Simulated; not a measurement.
A plane-wave run on Rb₂S

The input, for the program (plane waves, PAW):

```yaml
crystal:
  lattice:
    - [0.0, 3.852166, 3.852166]
    - [3.852166, 0.0, 3.852166]
    - [3.852166, 3.852166, 0.0]
  atoms:
    - { symbol: Rb, position: [0.25, 0.25, 0.25] }
    - { symbol: Rb, position: [0.75, 0.75, 0.75] }
    - { symbol: S, position: [0.0, 0.0, 0.0] }
  symmetry: { tolerance: 0.0003 }
kpoints:
  mp_grid: { grid: [6, 6, 6], shift: [0, 0, 0] }
  band_path:
    path:
      - [0.0, 0.0, 0.0]
      - [0.5, 0.0, 0.5]
      - [0.625, 0.25, 0.625]
      - [0.375, 0.375, 0.75]
      - [0.0, 0.0, 0.0]
      - [0.5, 0.5, 0.5]
      - [0.5, 0.25, 0.75]
      - [0.5, 0.0, 0.5]
    npoints: 8
magnetization:
  spin_polarized: false
scf:
  occupations: { method: fermi_dirac }
  lower_state_search: "off"
  max_iter: 200
hamiltonian:
  pseudopotentials: { kind: paw }
  xc: pbesol
basis:
  ecutwfc: 420
  fft_grid_basis: typed
output:
  forces: true
  stress: true
  eigenvalues: true
  bader: true
  populations: true
  elf: true
  write_potential: true
  volumetric_format: npy
  dos:
    e_range: [-12, 8]
    de: 0.05
    projected: { site_lists: { Rb: [Rb], S: [S] } }
checkpoint:
  read: saved_state
```

The run starts from an earlier solution of this cell. 

Excerpt of what it printed:

```
Pseudopotentials: kind: paw
Pseudopotential: Rb, paw, valence charge 9, recommended cutoff 420 eV (normal), Rb.paw
Pseudopotential: S, paw, valence charge 6, recommended cutoff 420 eV (normal), S.paw
Functional definition: PBEsol
  exchange = pbesol_x
  correlation = pbesol_c
Crystal: 3 atoms, lattice volume = 114.326 Å³
Basis set: ecut = 420 eV, 2229 PW (Γ), exchange–correlation on 80×80×80 points (8 copies of the dense FFT grid, shifted against one another)
Bands: 16, of which v1, the nominal top of the filled ones, is band 12 counted from 1 (11 counted from 0)
Symmetry: 48 space group operations
Space group: Fm-3m (ITA 225), of the structure as read, at distance tolerance 1.5e-3 Å
k-points: 16 of 216
Initial density: read from a saved state, or passed on in memory by an earlier SCF of this step, an earlier step, the calling program or the single point that the run made first
Functional: x = pbesol(κ = 0.804, μ = 0.1235), c = pbesol(β = 0.046)
Free energy (F): -7321.9711 eV
Harris-Foulkes:  -7321.9711 eV  (|F-HF|=5.38e-7)
Internal energy: -7321.9711 eV  (E = F + TS)
E sigma→0 (E₀):  -7321.9711 eV
Entropy (-TS):    0.0000 eV (-0.004 meV/atom)
Fermi energy:    4.4740 eV
--- Per-component energies (eV) ---
  E_band       = -169.9970
  E_kinetic    = 492.8728
  E_local      = -1280.7655  (includes V_loc(G=0)·N_el)
  E_nonlocal   = 377.8848
  E_hartree    = 341.2134
  E_xc         = -355.6916
  E_vxc        = -361.3283  (∫ρ·V_xc dr)
  E_paw        = -5722.5864  (= ΣΔE_a)
  E_vpaw       = -81.0879  (= ΣTr[D̂ρ^β])
  E_aug_tail   =  0.0000  (compensation charges beyond the density's cutoff)
  E_ewald      = -1175.2079
  E_core_change = 0.3093  (= ΣΔE_core)
  E_smearing   =  0.0000  (= −TS)
--- Stress (GPa, compression-positive) ---
       -0.2061       0.0000       0.0000
        0.0000      -0.2061       0.0000
        0.0000       0.0000      -0.2061
  P = ⅓ Tr σ = -0.2061 GPa (-2.061 kbar)
--- Löwdin populations: 3 sites ---
  site symbol       q [e]
     0     Rb      8.2929
     1     Rb      8.2929
     2      S      7.2305
  spilling = 0.0077 (of n_electrons = 24.0000)
```

Origin: a database entry at a rescaled volume.

The run behind this (3 atoms in its input) needed 18 s (wall time) on one thread (processor not recorded). The program was a development build.
